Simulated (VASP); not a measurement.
The system is KNbO3.

```
Nb K O
1.0
     3.99600    0.00000    0.00000
     0.00000    3.99600    0.00000
     0.00000    0.00000    4.06300
Nb K O
1 1 3
Cartesian
  1.9980 1.9980 2.0315
  0.0000 0.0000 0.0731
  0.0000 1.9980 2.1940
  1.9980 0.0000 2.1940
  1.9980 1.9980 0.1788
```

Measurements of this composition are mostly on another form, of space group No. 38.

```yaml
Program: VASP 6.6.1
Task: single point
Functional: PBE
Potentials_or_basis: VASP PAW PBE potentials, release 64 (Nb_sv, K_sv, O)
Cutoff: 520 eV
k_mesh: 7 × 7 × 7
Occupations: fermi-dirac, width 0.05 eV
Spin: no spin polarisation
```

On this cell: pressure 3.2 GPa; largest force 0.189 eV/Å; band gap on the k mesh 1.66 eV, indirect (least direct gap 2.42 eV).

The same run follows on a disturbed copy (atoms moved at random, drawn with an rms of 0.05 Å):

```
Nb K O
1.0
     3.99600    0.00000    0.00000
     0.00000    3.99600    0.00000
     0.00000    0.00000    4.06300
Nb K O
1 1 3
Cartesian
  2.0306 1.9613 1.9829
  -0.0815 -0.0220 0.0521
  -0.0052 1.9967 2.1975
  1.9853 0.0253 2.1657
  2.0021 1.9836 0.1945
```

Problem. What does the disturbed cell give?

Solution. The energy moves by +13.7 meV/atom; pressure 6.2 GPa; largest force 1.483 eV/Å; band gap on the k mesh 1.82 eV, indirect (least direct gap 2.60 eV).

Forces on the atoms (eV/Å):
```
Nb  -0.160 -0.050  1.474
K    0.378  0.016 -0.067
O   -0.101  0.150 -0.064
O   -0.032 -0.279  0.083
O   -0.084  0.165 -1.426
```

Stress tensor (GPa, compression positive):
```
 2.52  0.01 -0.11
 0.01  3.82 -0.10
-0.11 -0.10 12.14
```

Caveats: an odd mesh through Γ misses points on the zone boundary, where band edges often lie.

Cost: of two timed runs behind this (PBE single point; inputs of 5 atoms), the shorter took 35 s of wall time and the longer 2.3 min, on one MPI rank of Intel Xeon 6975P-C (Granite Rapids). Launch command: `mpirun -np 1 vasp_std > vasp.out`. The hosts were shared with other jobs.
